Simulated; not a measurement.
An 8-atom cell of AlO₂H started from a crystallographic database with hydrogen sites as listed, relaxed with r2SCAN+rVV10. Al has 6 O at 1.88–1.94 Å; H has 1 O at 0.99 Å; O has 4 Al at 1.88–1.94 Å; O has 1 H at 0.99 Å and 2 Al at 1.89 Å.

Space group Cmc2_1 (No. 36). a = 2.860 Å, b = 11.984 Å, c = 3.696 Å, α = 90.00°, β = 90.00°, γ = 90.00°
```json
{"atom": "Al", "site": "4a", "symmetry": "m..", "x": "0.0000", "y": "0.6811", "z": "0.2278"}
{"atom": "H", "site": "4a", "symmetry": "m..", "x": "0.5000", "y": "0.5209", "z": "0.4163"}
{"atom": "O", "site": "4a", "symmetry": "m..", "x": "0.5000", "y": "0.7911", "z": "0.2283"}
{"atom": "O", "site": "4a", "symmetry": "m..", "x": "0.5000", "y": "0.5786", "z": "0.2237"}
```

The questions ask for values computed with an electronic-structure code on this geometry. No spin polarisation and no zero-point or thermal motion.

**Question.** Is there a gap with r2SCAN, and of what kind?

**Answer.** The r2SCAN gap is indirect, 6.24 eV (Y to Γ), below the direct gap of 6.25 eV at Γ. Least and direct gap differ so little that the kind isn't settled.

**Question.** Estimate the gap with DDH-PBE0 on 6×6×4.

**Answer.** With DDH-PBE0 the valence top lies at Γ–Y (0.96 of the way from Γ) and the conduction bottom at Γ, 9.106 eV higher; the smallest vertical gap, at Γ, is 9.111 eV. Least and direct gap differ so little that the kind isn't settled. The share of exact exchange is 0.349. The gap differs by +2.87 eV from r2SCAN's.

**Question.** Estimate the gap with PBE0 on 6×6×4.

**Answer.** The PBE0 gap is indirect, 8.087 eV (Γ–Y (0.96 of the way from Γ) to Γ), below the direct gap of 8.092 eV at Γ. Least and direct gap differ so little that the kind isn't settled. The gap differs by +1.85 eV from r2SCAN's.

**Question.** What does r2SCAN0 give for the gap (6×6×4 mesh)?

**Answer.** r2SCAN0 gives an indirect gap of 8.505 eV, from Y to Γ; the least direct gap is 8.511 eV at Γ. Least and direct gap differ so little that the kind isn't settled. The gap differs by +2.27 eV from r2SCAN's.

**Question.** How strongly does the crystal screen a field with clamped ions (PBE)?

**Answer.** The electronic dielectric tensor ε∞ is 2.82, 2.87 and 2.91 along x, y and z. Born charges, averaged over directions: Al +2.85, H +0.72, O -1.90 to -1.68 e.

**Question.** What do these levels agree on?

**Answer.** Direct and least gap lie within 0.04 eV at some levels, so the kind of gap isn't settled.

Where an edge lies off the special points, it is a point of the mesh or the k point where a search put PBE's edge or least direct gap, reused for the other functionals, whose own edges may lie a little apart.

The meshes of the hybrids are coarse, so their gaps aren't converged to the digits shown.

PBE's own run along the path (5.56 eV) came before the search for the edges and missed one, so it isn't listed.

Timing: 10 timed runs behind this (inputs of 8 atoms) needed 8.5 s to 2 min of wall time each (median 64 s), on 4 threads of Arm Neoverse V1. Among them: PBE band structure, 11 s; r2SCAN single point, 16 s; r2SCAN+rVV10 relaxation, 55 s; PBE0 single point, 87 s; r2SCAN0 single point, 2 min. Launch command: `dft run input.yaml --threads 4 --pin off --max-ram 7372MiB --backend cpu --events-out ev --progress --plain --runs-dir out`. Each time covers all that its run computed. The hosts were shared with other jobs. The program was a development build.
